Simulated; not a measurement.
## PbCN2: field gradients at two levels of theory

Cell: a computed structure from the Materials Project (it need not be an observed phase).

Space group Pnma (No. 62); a = 5.5437, b = 3.8614, c = 12.0141 Å.

```csv
site,Wyckoff,site symmetry,x,y,z
Pb,4c,.m.,0.8865,0.2500,0.1342
C,4c,.m.,0.6186,0.2500,0.9005
N9,4c,.m.,0.6738,0.7500,0.4399
N13,4c,.m.,0.0802,0.7500,0.3573
```

One atom of each set is listed.

First run. Level of theory: DFT, PBE, plane waves and PAW, scalar-relativistic, 420 eV cutoff, Γ-centred 5×7×3 k-points, Fermi–Dirac smearing 0.02 eV.

```tsv
site	V_zz (10²¹ V/m²)	η
Pb	-22.0	0.12
C	-3.33	0.01
N9	1.58	0.41
N13	-0.46	0.65
```

Second run. The same atoms and settings, except that spin–orbit coupling is included (fully relativistic PAW files).

Q: What does the second run give?

A: 

```
site   V_zz     η  change of V_zz
  Pb  -23.0  0.10           -0.98
   C  -3.29  0.01           +0.04
  N9   1.51  0.50           -0.07
 N13  -0.52  0.72           -0.06
```

The largest change of V_zz is on Pb, from -22.0 to -23.0. In per cent, |V_zz| changes by +4 on Pb, -1 on C, -5 on N (all sites that start above 0.5).

For the first run: The largest force is 0.4 eV/Å, so the atoms aren't at the calculated equilibrium and relaxing them would move these values.
For the second run: The largest force is 0.3 eV/Å, so the atoms aren't at the calculated equilibrium and relaxing them would move these values.

Cost: of two timed runs behind this (inputs of 16 atoms), the shorter took 20 s of wall time and the longer 3.4 min, on one thread of Intel Xeon 6975P-C (Granite Rapids). Launch command: `dft run input.yaml --threads 1 --pin off --max-ram 3072MiB --backend cpu --events-out ev --progress --plain --runs-dir out`. The hosts were shared with other jobs. The program was a development build.
